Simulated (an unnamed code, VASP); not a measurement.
**Two plane-wave programs on MgSi**

File INCAR:

```
PREC = Accurate
ENCUT = 520
EDIFF = 1E-7
ISMEAR = -1
SIGMA = 0.05
LREAL = F
LASPH = T
NELM = 80
ALGO = Normal
ISIF = 2
LWAVE = F
LCHARG = F
GGA = PE
NBANDS = 10
```

The input KPOINTS:

```
regular mesh
0
Gamma
  9 9 7
```

The input POSCAR:

```
MgSi
1.0
    2.8888739890      0.0000000000      0.0000000000
    0.0000000000      2.8888739890      0.0000000000
    0.0000000000      0.0000000000      4.0758863917
Si Mg
1 1
Direct
    0.5000000000      0.5000000000      0.5000000000
    0.0000000000      0.0000000000      0.0000000000
```

input.yaml

```yaml
crystal:
  lattice:
    - [2.888873989, 0.0, 0.0]
    - [0.0, 2.888873989, 0.0]
    - [0.0, 0.0, 4.0758863917]
  atoms:
    - { symbol: Si, position: [0.5, 0.5, 0.5] }
    - { symbol: Mg, position: [0.0, 0.0, 0.0] }
hamiltonian:
  xc: pbe
  pseudopotentials: { kind: paw }
kpoints:
  mp_grid: { grid: [9, 9, 7] }
scf:
  occupations: { method: fermi_dirac, width: 0.05 }
output:
  forces: true
  stress: true
  eigenvalues: true
```

Change from the starting cell: volume scaled by 0.98.

Alike in both runs: task single point; functional PBE; k mesh 9 × 9 × 7; occupations fermi-dirac, width 0.05 eV; no spin polarisation.

|  | VASP | unnamed code |
| --- | --- | --- |
| version | VASP 6.6.1 | unnamed code |
| potentials or method | VASP PAW PBE potentials, release 64 (Si, Mg) | unnamed-code PAW |
| plane-wave cutoff (eV) | 520 | 420 |
| valence electrons in the cell | 6 | 14 |

VASP gave:

| Property | Result |
| --- | --- |
| gap on the k mesh at the Fermi level (eV) | none |
| pressure (GPa) | 1.2 |
| largest component of the traceless stress (GPa) | 4.37 |

Question: What did the unnamed code give for the same quantities?

Answer: gap on the k mesh at the Fermi level (eV): none; pressure (GPa): 1.4; largest component of the traceless stress (GPa): 4.33.

A gap of «none» marks a metal or a gap that the smearing closes. The two sets of potentials don't hold the same shells in valence.

Run times:

|  | VASP | unnamed code |
| --- | --- | --- |
| wall time | not given | 0.43 s |
| run on | 1 core | 2 threads |
| processor | Intel Xeon Platinum 8488C (Sapphire Rapids) | Intel Xeon 6975P-C (Granite Rapids) |
| launch command | `mpirun -np 1 vasp_std > vasp.out` | `dft run input.yaml --threads 2 --pin off --max-ram 5120MiB --backend cpu --events-out ev --progress --plain --runs-dir out` |

Each run was timed once on a shared host, so it is rough. A run may also have computed things that aren't shown. The unnamed code was a development build.
